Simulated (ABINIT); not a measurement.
# HfTe2 (P-3m1) in ABINIT: further runs

Aim: see how the results for HfTe2 move with the level of theory and the settings. Levels: PW91, BP86, revPBE, LDA, RPBE. Tasks: band structure.

Program: ABINIT 10.8.3 (patched build). These are calculated values, not measurements. Logs are shortened: lines on timing, memory, paths and dates and some standing lists are left out, and cuts for length are marked. The log counts tension as positive stress, the text compression.

## 1. The structure

The structure is trigonal, space group P-3m1 (No. 164). The conventional cell has a = 3.992 Å, b = 3.992 Å, c = 7.032 Å, α = 90.00°, β = 90.00°, γ = 120.00°. Around Hf (site symmetry -3m) lie 6 Te at 2.89 Å. Te (site symmetry 3m) is surrounded by 3 Hf at 2.89 Å.

The cell is a database's computed one.

## 2. Band structure, PW91

Input file run.abi:

```
# Datasets: ground state, then fixed potential
ndtset 2

# Pseudopotentials
pp_dirpath "./"
pseudos "Hf.GGA_PBE-JTH.xml, Te.GGA_PBE-JTH.xml"

# Structure
acell 3.9924001523 3.9924001524 7.03236271 Angstrom
rprim
     1.0000000000     0.0000000000     0.0000000000
    -0.5000000000     0.8660254038     0.0000000000
     0.0000000000     0.0000000000     1.0000000000
ntypat 2
znucl 72 52
natom 3
typat 1 2 2
xcart
     0.0000000000     0.0000000000     0.0000000000
     3.7722714342     2.1779219276    10.0028019569
    -0.0000000004     4.3558438559     3.2864375740

# Plane-wave basis
ecut 17.0
pawecutdg 34.0

# Exchange and correlation
ixc -109134

# Bands and occupations
occopt 3
tsmear 0.00183747

# SCF cycle
nstep 100

# Output
iomode 3
prtwf 0
prteig 0
prtebands 0
enunit 1
prtden1 1
prtvha1 1
prtvclmb1 1
prtpot1 1

# Dataset 1
kptopt1 1
ngkpt1 8 8 4
nshiftk1 1
shiftk1 0.0 0.0 0.0
nband1 16
tolvrs1 1.0e-9

# Dataset 2: bands along G-M-K-G-A-L-H-A
iscf2 -2
getden2 1
nband2 20
nbdbuf2 2
tolwfr2 1.0e-12
kptopt2 -7
ndivsm2 5
prteig2 1
kptbounds2
     0.0000000000     0.0000000000     0.0000000000
     0.5000000000     0.0000000000     0.0000000000
     0.3333333333     0.3333333333     0.0000000000
     0.0000000000     0.0000000000     0.0000000000
     0.0000000000     0.0000000000     0.5000000000
     0.5000000000     0.0000000000     0.5000000000
     0.3333333333     0.3333333333     0.5000000000
     0.0000000000     0.0000000000     0.5000000000
```

Potentials or basis: JTH PAW PBE v2.0.

On the command line:

```console
$ abinit run.abi > log 2>&1
```

run.abo:

```text
.Version 10.8.3 of ABINIT
 DATASET    1 : space group P-3 m 1 (#164); Bravais hP (primitive hexag.)
================================================================================
 Values of the parameters that define the memory need for DATASET  1.
     intxc =       0    ionmov =       0      iscf =      17    lmnmax =      18
     lnmax =       6     mgfft =      50  mpssoang =       3    mqgrid =    3489
     natom =       3  nloc_mem =       2    nspden =       1   nspinor =       1
    nsppol =       1      nsym =      12    n1xccc =       1    ntypat =       2
    occopt =       3   xclevel =       2
       mpw =        2206          nfft =       45000          nkpt =          35
 PAW method is used; the additional fine FFT grid is defined by:
   mgfftf=        72    nfftf =    115200
================================================================================
================================================================================

 DATASET    2 : space group P-3 m 1 (#164); Bravais hP (primitive hexag.)
================================================================================
 Values of the parameters that define the memory need for DATASET  2.
     intxc =       0    ionmov =       0      iscf =      -2    lmnmax =      18
     lnmax =       6     mgfft =      50  mpssoang =       3    mqgrid =    3489
     natom =       3  nloc_mem =       2    nspden =       1   nspinor =       1
    nsppol =       1      nsym =      12    n1xccc =       1    ntypat =       2
    occopt =       3   xclevel =       2
       mpw =        2216          nfft =       45000          nkpt =          62
 PAW method is used; the additional fine FFT grid is defined by:
   mgfftf=        72    nfftf =    115200
================================================================================
================================================================================

--------------------------------------------------------------------------------
------------- Echo of variables that govern the present computation ------------
--------------------------------------------------------------------------------
 -outvars: echo values of preprocessed input variables --------
            acell      7.5445428729E+00  7.5445428731E+00  1.3289239540E+01 Bohr
              amu      1.78490000E+02  1.27600000E+02
             ecut      1.70000000E+01 Hartree
           enunit           1
           getden1          0
           getden2          1
             iscf1         17
             iscf2         -2
                       outvar_i_n : Printing only first  50 k-points.
              ixc     -109134
           jdtset        1    2
                       outvar_i_n : Printing only first  50 k-points.
           kptopt1          1
           kptopt2         -7
         kptrlatt        8    0    0      0    8    0      0    0    4
          kptrlen1     5.31569582E+01
          kptrlen2     3.00000000E+01
            natom           3
            nband1         16
            nband2         20
           nbdbuf1          0
           nbdbuf2          2
           ndtset           2
           ndivsm1          0
           ndivsm2          5
            ngfft          30      30      50
          ngfftdg          40      40      72
             nkpt1         35
             nkpt2         62
            nstep         100
             nsym          12
           ntypat           2
           occopt           3
        pawecutdg      3.40000000E+01 Hartree
         pawxcdev           0
        prtebands           0
           prteig1          0
           prteig2          1
           prtpot1          1
           prtpot2          0
         prtvclmb1          1
         prtvclmb2          0
           prtvha1          1
           prtvha2          0
            prtwf           0
            rprim      1.0000000000E+00  0.0000000000E+00  0.0000000000E+00
                      -5.0000000000E-01  8.6602540380E-01  0.0000000000E+00
                       0.0000000000E+00  0.0000000000E+00  1.0000000000E+00
           shiftk1     0.00000000E+00  0.00000000E+00  0.00000000E+00
           shiftk2     5.00000000E-01  5.00000000E-01  5.00000000E-01
          spgroup         164
           tolvrs1     1.00000000E-09
           tolvrs2     0.00000000E+00
           tolwfr1     0.00000000E+00
[... 234 lines left out ...]
...

 mkfilename : getden/=0, take file _DEN from output of DATASET   1.

 Real(R)+Recip(G) space primitive vectors, cartesian coordinates (Bohr,Bohr^-1):
 R(1)=  7.5445429  0.0000000  0.0000000  G(1)=  0.1325461  0.0765255  0.0000000
 R(2)= -3.7722714  6.5337658  0.0000000  G(2)=  0.0000000  0.1530511  0.0000000
 R(3)=  0.0000000  0.0000000 13.2892395  G(3)=  0.0000000  0.0000000  0.0752489
 Unit cell volume ucvol=  6.5508344E+02 bohr^3
 Angles (23,13,12)=  9.00000000E+01  9.00000000E+01  1.20000000E+02 degrees

 Coarse grid specifications (used for wave-functions):

 getcut: wavevector=  0.0000  0.0000  0.0000  ngfft=  30  30  50
         ecut(hartree)=     17.000   => boxcut(ratio)=   2.02712

 Fine grid specifications (used for densities):

 getcut: wavevector=  0.0000  0.0000  0.0000  ngfft=  40  40  72
         ecut(hartree)=     34.000   => boxcut(ratio)=   2.01987
--------------------------------------------------------------------------------

================================================================================
 Non-SCF case, kpt    1 (  0.00000  0.00000  0.00000), residuals and eigenvalues=
  7.73E-13  3.73E-13  4.55E-13  4.26E-13  5.49E-13  7.82E-13  6.31E-13  5.68E-13
  5.80E-13  7.38E-13  5.53E-13  6.58E-13  4.92E-13  9.79E-13  4.82E-13  4.28E-13
  9.94E-13  2.72E-13  5.74E-13  1.47E-12
 -2.5346E+00 -1.3791E+00 -1.3791E+00 -1.3790E+00 -6.6018E-01 -6.1372E-01
 -3.9749E-01 -2.9707E-01 -2.9707E-01 -2.2524E-01 -2.0584E-01 -2.0584E-01
 -1.8384E-01 -1.8318E-01 -1.8318E-01 -6.9718E-02 -6.9718E-02 -6.4728E-02
 -5.3181E-02  5.6740E-02
 Non-SCF case, kpt    2 (  0.05000  0.00000  0.00000), residuals and eigenvalues=
  7.20E-13  4.63E-13  6.68E-13  6.70E-13  5.92E-13  8.92E-13  3.44E-13  3.47E-13
  5.00E-13  2.08E-13  5.07E-13  7.18E-13  9.85E-13  7.45E-13  2.95E-13  5.12E-13
[... 471 lines left out ...]
  4.75E-13  6.57E-13  6.29E-13  5.95E-13  7.77E-13  3.57E-13  8.68E-13  4.49E-13
  6.20E-13  6.91E-13  1.85E-09  1.09E-04
 -2.5346E+00 -1.3792E+00 -1.3791E+00 -1.3790E+00 -6.5257E-01 -6.2459E-01
 -3.5996E-01 -3.0785E-01 -2.9564E-01 -2.8615E-01 -2.2199E-01 -2.1597E-01
 -1.8044E-01 -1.7954E-01 -1.6051E-01 -6.7189E-02 -5.9280E-02 -3.5417E-02
  8.6678E-03  5.0047E-02
 Non-SCF case, kpt   62 (  0.00000  0.00000  0.50000), residuals and eigenvalues=
  9.37E-13  6.58E-13  8.58E-13  5.48E-13  8.58E-13  3.90E-13  6.64E-13  5.43E-13
  4.46E-13  7.47E-13  5.13E-13  9.94E-13  5.26E-13  5.49E-13  7.23E-13  8.11E-13
  2.97E-13  2.45E-13  3.40E-10  1.34E-06
 -2.5346E+00 -1.3791E+00 -1.3791E+00 -1.3790E+00 -6.5341E-01 -6.2492E-01
 -3.6081E-01 -2.9748E-01 -2.9590E-01 -2.9590E-01 -2.1052E-01 -2.1052E-01
 -1.8377E-01 -1.8377E-01 -1.6648E-01 -5.7462E-02 -5.7462E-02 -4.4868E-02
  5.8013E-03  5.6347E-02

--- !ResultsGS
iteration_state: {dtset: 2, }
comment   : Summary of ground state results
lattice_vectors:
- [  7.5445429,   0.0000000,   0.0000000, ]
- [ -3.7722714,   6.5337658,   0.0000000, ]
- [  0.0000000,   0.0000000,  13.2892395, ]
lattice_lengths: [   7.54454,    7.54454,   13.28924, ]
lattice_angles: [ 90.000,  90.000, 120.000, ] # degrees, (23, 13, 12)
lattice_volume:   6.5508344E+02
convergence: {deltae:  0.000E+00, res2:  0.000E+00, residm:  9.992E-13, diffor:  0.000E+00, }
etotal    :  -6.68767648E+01
entropy   :   0.00000000E+00
fermie    :  -2.15412219E-01
cartesian_stress_tensor: null
pressure_GPa: null
xred      :
- [  0.0000E+00,   0.0000E+00,   0.0000E+00, Hf]
- [  6.6667E-01,   3.3333E-01,   7.5270E-01, Te]
- [  3.3333E-01,   6.6667E-01,   2.4730E-01, Te]
cartesian_forces: null
force_length_stats: {min: null, max: null, mean: null, }
...

 Integrated electronic density in atomic spheres:
 ------------------------------------------------
 Atom  Sphere_radius  Integrated_density
    1        2.41119          9.35211785
    2        2.31107          3.19861691
    3        2.31107          3.19861691

================================================================================

 ----iterations are completed or convergence reached----

 Mean square residual over all n,k,spin=   60.155E-14; max=  99.924E-14
 reduced coordinates (array xred) for    3 atoms
       0.000000000000      0.000000000000      0.000000000000
       0.666666666667      0.333333333333      0.752699349828
       0.333333333333      0.666666666667      0.247300650172

 cartesian coordinates (angstrom) at end:
    1      0.00000000000000     0.00000000000000     0.00000000000000
    2      1.99620007613333     1.15250665137113     5.29325483957005
    3     -0.00000000003333     2.30501330274226     1.73910787042995
 length scales=  7.544542872880  7.544542873068 13.289239539947 bohr
              =  3.992400152300  3.992400152400  7.032362710000 angstroms
 Eigenvalues (   eV  ) for nkpt=  62  k points:
 kpt#   1, nband= 20, wtk=  1.00000, kpt=  0.0000  0.0000  0.0000 (reduced coord)
 -68.97108  -37.52795  -37.52795  -37.52454  -17.96430  -16.70022  -10.81632   -8.08380
  -8.08380   -6.12905   -5.60117   -5.60117   -5.00263   -4.98470   -4.98470   -1.89712
  -1.89712   -1.76134   -1.44713    1.54398
 kpt#   2, nband= 20, wtk=  1.00000, kpt=  0.0500  0.0000  0.0000 (reduced coord)
 -68.97106  -37.52955  -37.52834  -37.52422  -17.93909  -16.69382  -10.78436   -8.15550
  -8.07517   -6.11068   -5.95766   -5.77113   -5.01551   -4.81765   -4.79638   -2.11315
  -1.91671   -1.59178   -1.13390    1.45923
 kpt#   3, nband= 20, wtk=  1.00000, kpt=  0.1000  0.0000  0.0000 (reduced coord)
 -68.97097  -37.53400  -37.52938  -37.52333  -17.86458  -16.67518  -10.68965   -8.33950
  -8.05145   -6.60847   -6.09221   -6.07101   -5.07758   -4.55995   -4.53069   -2.33686
  -1.95366   -1.15620   -0.63283    1.28118
 kpt#   4, nband= 20, wtk=  1.00000, kpt=  0.1500  0.0000  0.0000 (reduced coord)
 -68.97081  -37.54093  -37.53100  -37.52188  -17.74415  -16.64592  -10.53632   -8.57778
  -8.01917   -7.32024   -6.36913   -6.16284   -5.18139   -4.36346   -4.26526   -2.39337
  -1.96234   -0.60194   -0.23720    1.22160
 kpt#   5, nband= 20, wtk=  1.00000, kpt=  0.2000  0.0000  0.0000 (reduced coord)
[... 217 lines left out ...]
  -8.02516   -7.34758   -7.17845   -6.54834   -4.84456   -4.48618   -3.67984   -2.49156
  -2.01913   -0.08063    0.41411    1.07084
 kpt#  60, nband= 20, wtk=  1.00000, kpt=  0.0556  0.0556  0.5000 (reduced coord)
 -68.97099  -37.53352  -37.52938  -37.52346  -17.68905  -16.96977   -9.72813   -8.67789
  -8.02872   -7.53835   -6.60323   -6.18841   -4.85987   -4.67240   -4.01801   -2.20014
  -1.76720   -0.55681    0.41412    1.05608
 kpt#  61, nband= 20, wtk=  1.00000, kpt=  0.0278  0.0278  0.5000 (reduced coord)
 -68.97108  -37.52944  -37.52836  -37.52433  -17.75720  -16.99606   -9.79495   -8.37714
  -8.04470   -7.78666   -6.04056   -5.87674   -4.90989   -4.88547   -4.36771   -1.82831
  -1.61308   -0.96374    0.23586    1.36185
 kpt#  62, nband= 20, wtk=  1.00000, kpt=  0.0000  0.0000  0.5000 (reduced coord)
 -68.97111  -37.52802  -37.52802  -37.52463  -17.78026  -17.00500   -9.81825   -8.09474
  -8.05187   -8.05187   -5.72853   -5.72853   -5.00068   -5.00068   -4.53023   -1.56363
  -1.56363   -1.22092    0.15786    1.53327

== END DATASET(S) ==============================================================
================================================================================

 -outvars: echo values of variables after computation  --------
            acell      7.5445428729E+00  7.5445428731E+00  1.3289239540E+01 Bohr
           etotal1    -6.6876764777E+01
            fcart1    -0.0000000000E+00  2.1979322475E-28 -0.0000000000E+00
                      -2.8551977433E-28  3.8463814331E-28 -3.5934350718E-03
                       2.8551977433E-28 -6.0443136806E-28  3.5934350718E-03
            rprim      1.0000000000E+00  0.0000000000E+00  0.0000000000E+00
                      -5.0000000000E-01  8.6602540380E-01  0.0000000000E+00
                       0.0000000000E+00  0.0000000000E+00  1.0000000000E+00
           strten1    -2.6275054055E-06 -2.6275069120E-06 -3.4940074185E-05
                       0.0000000000E+00  0.0000000000E+00  2.5323372554E-13
           xangst      0.0000000000E+00  0.0000000000E+00  0.0000000000E+00
                       1.9962000761E+00  1.1525066514E+00  5.2932548396E+00
                      -3.3333368524E-11  2.3050133027E+00  1.7391078704E+00
             xred      0.0000000000E+00  0.0000000000E+00  0.0000000000E+00
                       6.6666666667E-01  3.3333333333E-01  7.5269934983E-01
                       3.3333333333E-01  6.6666666667E-01  2.4730065017E-01
 Calculation completed.
```

It took 1.7 min on 1 thread of Arm Neoverse V2, shared host; peak memory 0.16 GiB.

What came out:

| Property | Result |
| --- | --- |
| Free energy | -1819.8095 eV |
| Largest force | 0.185 eV/Å |
| Band gap on the k mesh | none (metal or under the smearing width) |
| Valence electrons inside the program's atomic spheres | Hf 9.35; Te 3.20 |

Forces in eV/Å, atoms in the order of the input:
```
Hf   0.000  0.000  0.000
Te   0.000  0.000 -0.185
Te   0.000  0.000  0.185
```

Levels at the corners of the path, in eV from the Fermi level:
| point | band 10 | band 11 | band 12 | band 13 | band 14 | band 15 |
| --- | --- | --- | --- | --- | --- | --- |
| Γ | -0.27 | 0.26 | 0.26 | 0.86 | 0.88 | 0.88 |
| M | -2.35 | -2.23 | -1.30 | 0.11 | 2.33 | 2.35 |
| K | -2.37 | -2.37 | -2.31 | 1.39 | 2.30 | 2.30 |
| Γ | -0.27 | 0.26 | 0.26 | 0.86 | 0.88 | 0.88 |
| A | -2.19 | 0.13 | 0.13 | 0.86 | 0.86 | 1.33 |
| L | -2.36 | -1.36 | -1.07 | -0.08 | 2.33 | 2.36 |
| H | -2.74 | -2.04 | -2.04 | 1.49 | 1.83 | 1.83 |
| A | -2.19 | 0.13 | 0.13 | 0.86 | 0.86 | 1.33 |

Caveat: the cutoff is too short for stress, so the log's stress isn't used; the PAW data sets were made with another functional, which shifts forces and pressure a little; spin-orbit coupling is left out, which moves the levels of the heavy elements; this functional lacks dispersion, which binds the layers, so the pressure and a relaxed spacing across them are unreliable.

## 3. Band structure, BP86

run.abi, as its differences from that of step 2:

```diff
@@ -1,5 +1,3 @@
-# Datasets: ground state, then fixed potential
 ndtset 2
 
-# Pseudopotentials
 pp_dirpath "./"
@@ -7,4 +5,3 @@
 
-# Structure
-acell 3.9924001523 3.9924001524 7.03236271 Angstrom
+acell 7.5445428678 7.5445428679 13.2892395309
 rprim
@@ -17,8 +14,7 @@
 typat 1 2 2
-xcart
+xred
      0.0000000000     0.0000000000     0.0000000000
-     3.7722714342     2.1779219276    10.0028019569
-    -0.0000000004     4.3558438559     3.2864375740
+     0.6666666667     0.3333333333     0.7526993500
+     0.3333333333     0.6666666667     0.2473006500
 
-# Plane-wave basis
 ecut 17.0
@@ -26,13 +22,9 @@
 
-# Exchange and correlation
-ixc -109134
+ixc -106132
 
-# Bands and occupations
 occopt 3
-tsmear 0.00183747
+tsmear 0.05 eV
 
-# SCF cycle
 nstep 100
 
-# Output
 iomode 3
@@ -43,7 +35,3 @@
 prtden1 1
-prtvha1 1
-prtvclmb1 1
-prtpot1 1
 
-# Dataset 1
 kptopt1 1
@@ -55,3 +43,2 @@
 
-# Dataset 2: bands along G-M-K-G-A-L-H-A
 iscf2 -2
```

Potentials or basis: JTH PAW PBE v2.0.

On the command line:

```console
$ abinit run.abi > log 2>&1
```

Run time: 97 s. Hardware: 1 thread of Arm Neoverse V2, shared host; peak memory 0.15 GiB.

The run converged. Its results:

```
Free energy                                           : -1820.2741 eV
Largest force                                         : 0.184 eV/Å
Band gap on the k mesh                                : none (metal or under the smearing width)
Valence electrons inside the program's atomic spheres : Hf 9.36; Te 3.20
```

Forces in eV/Å, atoms in the order of the input:
```
Hf   0.000  0.000  0.000
Te   0.000  0.000 -0.184
Te   0.000  0.000  0.184
```

Levels at the corners of the path, in eV from the Fermi level:
| point | band 8 | band 9 | band 10 | band 11 | band 12 | band 13 | band 14 | band 15 | band 16 | band 17 |
| --- | --- | --- | --- | --- | --- | --- | --- | --- | --- | --- |
| Γ | -2.24 | -2.24 | -0.28 | 0.25 | 0.25 | 0.85 | 0.86 | 0.86 | 3.94 | 3.94 |
| M | -3.45 | -2.63 | -2.35 | -2.24 | -1.30 | 0.11 | 2.30 | 2.32 | 3.38 | 4.56 |
| K | -3.61 | -3.61 | -2.37 | -2.37 | -2.31 | 1.38 | 2.28 | 2.28 | 3.46 | 3.46 |
| Γ | -2.24 | -2.24 | -0.28 | 0.25 | 0.25 | 0.85 | 0.86 | 0.86 | 3.94 | 3.94 |
| A | -2.24 | -2.20 | -2.20 | 0.12 | 0.12 | 0.84 | 0.84 | 1.32 | 4.27 | 4.27 |
| L | -3.90 | -2.61 | -2.37 | -1.36 | -1.08 | -0.08 | 2.30 | 2.33 | 3.75 | 3.97 |
| H | -3.78 | -3.78 | -2.73 | -2.05 | -2.05 | 1.47 | 1.81 | 1.81 | 4.20 | 4.20 |
| A | -2.24 | -2.20 | -2.20 | 0.12 | 0.12 | 0.84 | 0.84 | 1.32 | 4.27 | 4.27 |

Caveat: the cutoff is too short for stress, so the log's stress isn't used; the PAW data sets were made with another functional, which shifts forces and pressure a little; spin-orbit coupling is left out, which moves the levels of the heavy elements.

[end of part 1 of 2]
